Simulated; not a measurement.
NaGdSe2 under changes of volume

One of the cells (26.032 Å³/atom); the others are scaled copies at fixed shape and fractional positions:

```xyz
4
Lattice="2.0854 1.2040 6.9123 -2.0854 1.2040 6.9123 0.0000 -2.4080 6.9123" Properties=species:S:1:pos:R:3 pbc="T T T"
Gd    0.0000    0.0000    0.0000
Se    0.0000    0.0000    5.2976
Se    0.0000    0.0000   15.4394
Na    0.0000    0.0000   10.3685
```

The cell comes from a database or a generator and needn't be the stable form of this composition.

- Program: an electronic-structure code
- Functional: LDA
- Potentials or basis: built-in PAW
- Cutoff: 420 eV (not typed: the program's choice for these potentials)
- k mesh: 6 × 6 × 6
- Occupations: fermi-dirac, width 0.05 eV
- Spin: collinear spin, ferromagnetic start
- Starting moments: [7.0, 0.0, 0.0, 0.0] μB

| volume (Å³/atom) | energy over the lowest point (meV/atom) | pressure (GPa) | gap on the mesh (eV) | largest force (eV/Å) |
| --- | --- | --- | --- | --- |
| 24.471 | 0.00 | -0.1 | 1.22 | 0.037 |
| 24.991 | 2.31 | -1.3 | 1.19 | 0.081 |
| 25.512 | ? | ? | ? | ? |
| 26.032 | 17.41 | -3.3 | 1.13 | 0.292 |
| 26.553 | 29.48 | -4.1 | 1.09 | 0.386 |
| 27.074 | 44.13 | -4.9 | 1.06 | 0.474 |
| 27.594 | 61.10 | -5.6 | 1.02 | 0.555 |

Question: What does the run at 25.512 Å³/atom give?

Answer: Energy over the lowest point 8.24 meV/atom; pressure -2.3 GPa; gap on the mesh 1.16 eV; largest force 0.191 eV/Å.

Worked out: A Birch-Murnaghan fit of order 3 (a polynomial in V^(-2/3)) to the other rows has its minimum at 24.42 Å³/atom, just outside them, with B0 = V·E''(V) = 59 GPa and B' = 4.2 at fixed shape and positions, which overstates the stiffness. It gives 8.25 meV/atom at 25.512 Å³/atom, against the run's 8.24, and -dE/dV = -2.3 GPa, against -2.3. A straight line through the other rows of the gap, of slope -1.65 eV per unit of ln V, gives 1.16 eV, against the run's 1.16.

Energies are extrapolated to zero smearing.

Caveats: spin-orbit coupling is left out, which moves the levels of the heavy elements; a cell with one magnetic atom can't hold antiferromagnetic order, which such compounds often take; without U or exact exchange the f levels are misplaced, which can shift volumes; the PAW data sets come from PBE, with cores solved anew for the run's functional, which leaves a small shift of forces and pressure.

A mesh can miss the band edges.

Time and hardware: 7 timed runs behind this (LDA single point; inputs of 4 atoms) needed 13 to 16 s of wall time each (median 13 s), on one thread of Intel Xeon at 2.3 GHz. Launch command: `dft run input.yaml --threads 1 --pin off --max-ram 3584MiB --backend cpu --events-out ev --progress --plain --runs-dir out`. The hosts were shared, and the program was a development build.
